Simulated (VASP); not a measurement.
Here is a VASP 6.6.1 calculation.

The input POSCAR:

```
ZnCdSe2
1.0
    4.1504522600      0.0000000000      0.0000000000
    0.0000000000      4.1504522600      0.0000000000
    0.0000000000      0.0000000000      5.9619723100
Cd Se Zn
1 2 1
Direct
    0.0000000000      0.0000000000      0.0000000000
    0.5000000000      0.0000000000      0.2739225900
    0.0000000000      0.5000000000      0.7260774100
    0.5000000000      0.5000000000      0.5000000000
```

File INCAR.step1:

```
SYSTEM = ZnCdSe2
PREC = Accurate ; ENCUT = 600
EDIFF = 1E-6 ; ISMEAR = -1
SIGMA = 0.05 ; LREAL = .False.
LASPH = .True. ; NELM = 80
ALGO = Normal ; ISIF = 2
LWAVE = .False. ; LCHARG = .True.
GGA = PE
```

The input KPOINTS.step1:

```
Automatic mesh
0
Gamma
  5 5 4
  0 0 0
```

File INCAR.step2:

```
SYSTEM = ZnCdSe2
PREC = Accurate ; ENCUT = 600
EDIFF = 1E-6 ; ISMEAR = 0
SIGMA = 0.05 ; LREAL = .False.
LASPH = .True. ; NELM = 80
ALGO = Normal ; ISIF = 2
LWAVE = .False. ; LCHARG = .False.
GGA = PE ; ICHARG = 11
```

KPOINTS.step2

```
path GXMGZRAZ,XR,MA
20
line-mode
reciprocal
 0.0000000000  0.0000000000  0.0000000000  G
 0.0000000000  0.5000000000  0.0000000000  X

 0.0000000000  0.5000000000  0.0000000000  X
 0.5000000000  0.5000000000  0.0000000000  M

 0.5000000000  0.5000000000  0.0000000000  M
 0.0000000000  0.0000000000  0.0000000000  G

 0.0000000000  0.0000000000  0.0000000000  G
 0.0000000000  0.0000000000  0.5000000000  Z

 0.0000000000  0.0000000000  0.5000000000  Z
 0.0000000000  0.5000000000  0.5000000000  R

 0.0000000000  0.5000000000  0.5000000000  R
 0.5000000000  0.5000000000  0.5000000000  A

 0.5000000000  0.5000000000  0.5000000000  A
 0.0000000000  0.0000000000  0.5000000000  Z

 0.0000000000  0.5000000000  0.0000000000  X
 0.0000000000  0.5000000000  0.5000000000  R

 0.5000000000  0.5000000000  0.0000000000  M
 0.5000000000  0.5000000000  0.5000000000  A
```

Potentials or basis: VASP PAW PBE potentials, release 64 (Cd, Se, Zn).

Run with:

```bash
$ cat potpaw_PBE.64/Cd/POTCAR potpaw_PBE.64/Se/POTCAR potpaw_PBE.64/Zn/POTCAR > POTCAR
$ cp INCAR.step1 INCAR
$ cp KPOINTS.step1 KPOINTS
$ mpirun -np 1 vasp_std > vasp.out
$ cp INCAR.step2 INCAR
$ cp KPOINTS.step2 KPOINTS
$ mpirun -np 1 vasp_std > vasp.out
```

Question: Predict the band gap along the path.

Answer: 0.78 eV, direct.

Question: Predict the band gap on the k mesh.

Answer: 0.78 eV, direct.

Levels at the corners of the path, in eV from the valence-band top:
| point | band 15 | band 16 | band 17 | band 18 | band 19 | band 20 | band 21 | band 22 |
| --- | --- | --- | --- | --- | --- | --- | --- | --- |
| Γ | -2.03 | -0.16 | 0.00 | 0.00 | 0.78 | 3.17 | 3.57 | 5.88 |
| X | -2.50 | -2.11 | -1.07 | -0.62 | 3.57 | 4.12 | 5.71 | 5.77 |
| X | -2.50 | -2.11 | -1.07 | -0.62 | 3.57 | 4.12 | 5.71 | 5.77 |
| M | -2.13 | -2.00 | -2.00 | -1.89 | 3.03 | 3.03 | 3.25 | 3.86 |
| M | -2.13 | -2.00 | -2.00 | -1.89 | 3.03 | 3.03 | 3.25 | 3.86 |
| Γ | -2.03 | -0.16 | 0.00 | 0.00 | 0.78 | 3.17 | 3.57 | 5.88 |
| Γ | -2.03 | -0.16 | 0.00 | 0.00 | 0.78 | 3.17 | 3.57 | 5.88 |
| Z | -1.42 | -1.42 | -0.85 | -0.85 | 3.27 | 3.66 | 4.09 | 4.16 |
| Z | -1.42 | -1.42 | -0.85 | -0.85 | 3.27 | 3.66 | 4.09 | 4.16 |
| R | -1.06 | -0.87 | -0.81 | -0.57 | 2.28 | 2.43 | 5.95 | 6.42 |
| R | -1.06 | -0.87 | -0.81 | -0.57 | 2.28 | 2.43 | 5.95 | 6.41 |
| A | -2.58 | -2.39 | -2.39 | -2.39 | 4.96 | 5.28 | 5.28 | 5.35 |
| A | -2.58 | -2.39 | -2.39 | -2.39 | 4.96 | 5.28 | 5.28 | 5.35 |
| Z | -1.42 | -1.42 | -0.85 | -0.85 | 3.27 | 3.66 | 4.09 | 4.16 |
| X | -2.50 | -2.11 | -1.07 | -0.62 | 3.57 | 4.12 | 5.71 | 5.77 |
| R | -1.06 | -0.87 | -0.81 | -0.57 | 2.28 | 2.43 | 5.95 | 6.40 |
| M | -2.13 | -2.00 | -2.00 | -1.89 | 3.03 | 3.03 | 3.25 | 3.86 |
| A | -2.58 | -2.39 | -2.39 | -2.39 | 4.96 | 5.28 | 5.28 | 5.35 |

Caveat: the log is that of the step along the path at fixed density, whose energy, stress, charges and moments have no meaning. PBE gaps usually lie below the measured ones, often by a third to a half.

The PBE band structure behind this (4 atoms in its input) took 4.7 min of wall time on one MPI rank of AMD EPYC 7R13 (Zen 3). The host was shared with other jobs, which can slow a run.
